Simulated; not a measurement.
# LiVSe2, space group P-3m1: a scan of one input key

Program: the program's Python interface.

Run as a notebook:

**Cell 1**
```python
import dft as az
```

**Cell 2**
```python
livse2 = (
    az.Lattice.from_parameters(3.534226, 3.534226, 6.459159, alpha=90, beta=90, gamma=120)
    .space_group(164)
    .atom("Li", (0.0, 0.0, 0.5))
    .atom("V", (0.0, 0.0, 0.0))
    .atom("Se", (1 / 3, 2 / 3, 0.233269))
    .moments(V=2.0)
)
```

**Cell 3**
```python
livse2.resolved().tree()["lattice"]
```
Output:
```text
((3.534226, 0.0, 0.0), (-1.767112999999999, 3.0607294987154616, 0.0),
 (3.955094197266909e-16, 6.850424098387128e-16, 6.4591590000000005))
```

**Cell 4**
```python
job = (
    livse2.calculation()
    .functional("pbesol")
    .pseudopotentials("paw")
    .kpoints(8, 8, 4)
    .occupations("fermi_dirac", width=0.1)
    .spin("collinear")
    .band_table()
)
typed = job.input()
rows = []
for value in [0.1, 0.3, 0.6]:
    edited = typed.set(az.key.scf.mixing.beta, value)
    rep = az.Session.from_dict(edited).plan().execute().report
    rows.append((value, rep["free_energy_ev"], rep["n_iterations"], len(rep["eigenvalues_ev"][0]) if "eigenvalues_ev" in rep else 0))
print("          beta            F eV      iterations    bands listed")
for row in rows:
    print(f"{str(row[0]):>14s}  {row[1]:14.5f}  {row[2]:14d}  {row[3]:14d}")
```
Output:
```text
DeckWarning: basis.ecutwfc = 420 eV, auto-derived from the records' recommended cutoffs: set by Li (normal level)
          beta            F eV      iterations    bands listed
           0.1    -13940.35180              13              30
           0.3    -13940.35180              14              30
           0.6    -13940.35180              14              30
```

Notes:
- Total energies depend on the potentials; only differences at equal settings carry meaning. A total without «per atom» is that of the whole cell that was run.
- The magnetic order follows from the starting moments and needn't be the lowest.
- For a metal this k-point mesh is coarse: on a finer one energies can move by several to tens of meV an atom and pressures by half a GPa or more, differences at one mesh by less.
- With one magnetic atom the cell can hold only ferromagnetic order.
- The structure comes from a database of computed cells and needn't be a stable or known phase.
- Warnings are shown shortened and without file and line.
- The whole script took 31 s on 1 thread of Arm Neoverse V2, with other jobs on the host, peak memory 0.5 GiB.
